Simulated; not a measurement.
Computed with DFT PBE, scalar-relativistic, plane waves, PAW. Settings: cutoff 420 eV, Γ-centred meshes no coarser than 0.19 Å⁻¹ for metals and 0.3 Å⁻¹ for insulators (2π included), Gaussian smearing.

These are static lattice energies at zero pressure. Only the structures computed here compete, so a lower one can exist. For metals, differences of a few meV/atom aren't resolved. Weakly bound directions are ill-defined at this level, which has no dispersion term (SiSe2 R3m). No run is spin-polarised.

6 distinct structures were compared, and only named types are asked about.

Problem. Which is lower for SiSe₂, the 3R molybdenite or the cubic Laves (C15) structure, and by how much?

Solution. The 3R molybdenite structure, by 894 meV/atom. It takes 22.4 Å³/atom against 21.4.

Cost: 8 of the runs behind this (PBE cell relaxation) needed 8.6 s to 9.5 min of wall time each (median 2.2 min), on 1 to 4 threads of various Arm Neoverse and Intel Xeon processors (where recorded). Some shared hosts; development build.
